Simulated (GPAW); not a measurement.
The system is TiClO.

```xyz
6
Lattice="3.3800 0.0000 0.0000 0.0000 3.7900 0.0000 0.0000 0.0000 8.0300" Properties=species:S:1:pos:R:3 pbc="T T T"
Ti    1.6900    0.0000    7.0503
Ti    0.0000    1.8950    0.9797
Cl    0.0000    0.0000    5.4604
Cl    1.6900    1.8950    2.5696
O     0.0000    0.0000    0.5220
O     1.6900    1.8950    7.5080
```

Base run:

```yaml
Program: GPAW 26.7.0
Functional: LDA
Potentials_or_basis: the program's PAW data sets (release 1.2.1) made for this functional
Cutoff: 600 eV
Basis: pw
k_mesh: 6 × 6 × 3
Occupations: fermi-dirac, width 0.05 eV
Spin: no spin polarisation
```

Its results: pressure -7.0 GPa; largest force 1.888 eV/Å.

The run is repeated on the same cell with these changes: cutoff from 600 eV to 800 eV; k mesh from 6 × 6 × 3 to 5 × 5 × 3. What comes out?

Pressure -4.9 GPa; largest force 1.893 eV/Å.

Caveats: some runs use coarse meshes; the cell's inner coordinates are idealised or old, which leaves forces on the atoms; the cutoff is short for stress and forces, so pressures can be off by a GPa or more (some runs).

Not every run made on this cell is shown here.

Wall time of the runs with 6 atoms in the input: LDA single point, 97 s; LDA band structure, 7 min. They ran on one thread of Arm Neoverse V2. This isn't a like-for-like benchmark. The hosts were shared with other jobs, which can slow a run.
